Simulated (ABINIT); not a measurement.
**MgSe and the effect of the functional**

```
Se Mg
1.0
     0.00000    2.72550    2.72550
     2.72550    0.00000    2.72550
     2.72550    2.72550    0.00000
Se Mg
1 1
Cartesian
  2.7255 2.7255 2.7255
  0.0000 0.0000 0.0000
```

Kept alike: task single point; k mesh 6 × 6 × 6; occupations fixed; no spin polarisation. Program: ABINIT, SG15 NC PBE v1.2, cutoff 871 eV. The mesh is that of the run's cell of 2 atoms. No spin-orbit coupling.

| functional | band gap (eV) | pressure (GPa) |
| --- | --- | --- |
| PBE | 1.789 | 1.90 |
| PBE0 | 3.304 | 0.74 |

Pressure is positive in compression; the values hold the error of the finite cutoff, so their zero can differ a little from the energy's minimum. Spin-orbit coupling, left out here, moves the band edges of heavy atoms and can close or invert small gaps. Runs of this series that gave no sound value for these columns are left out. A gap read on the mesh alone can miss an edge between its points. All rows use potentials made for PBE.

Question: What does the functional change here?

Answer: The band gap runs from 1.789 (PBE) to 3.304 eV (PBE0). The pressure runs from 0.74 (PBE0) to 1.90 GPa (PBE). A positive pressure means that the functional's own cell is larger than the one given, a negative one that it is smaller.

Wall-clock times with 2 atoms in the input: PBE single point, 2.2 s; PBE0 single point, 21 min. They ran on 8 MPI ranks of Arm Neoverse V2. Launch command: `mpirun --bind-to none -np 8 abinit run.abi > log 2>&1`. The times give a sense of scale, and aren't a controlled comparison. The hosts were shared, so the times are rough.
